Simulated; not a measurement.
Ac:

```xyz
1
Lattice="0.0000 2.6555 2.6555 2.6555 0.0000 2.6555 2.6555 2.6555 0.0000" Properties=species:S:1:pos:R:3 pbc="T T T"
Ac    0.0000    0.0000    0.0000
```

Base run:

| Property | Result |
| --- | --- |
| Program | unnamed code |
| Functional | LDA |
| Potentials or basis | built-in PAW earlier set |
| Cutoff | 590 eV (not typed: the program's choice for these potentials) |
| k mesh | 9 × 9 × 9 |
| Occupations | fermi-dirac, width 0.05 eV |
| Spin | no spin polarisation |

Its results: band gap on the k mesh none (metal or under the smearing width); pressure 2.7 GPa.

**Question.** The run is repeated on the same cell with these changes: functional from LDA to PBE. What comes out?

**Answer.** Band gap on the k mesh none (metal or under the smearing width); pressure 6.3 GPa.

PBE binds less tightly than LDA, so the same cell stands under more pressure.

Caveats: spin-orbit coupling is left out, which moves the levels of the heavy elements; the PAW data sets come from PBE, with cores solved anew for the run's functional, which leaves a small shift of forces and pressure (some runs).

Wall time of the runs: LDA band structure, 3.5 s; PBE band structure, 5.7 s. They ran on 2 threads of Arm Neoverse V1. Launch command: `dft run input.yaml --threads 2 --pin off --max-ram 5632MiB --backend cpu --events-out ev --progress --plain --runs-dir out`. This isn't a like-for-like benchmark. The hosts were shared, and the program was a development build.
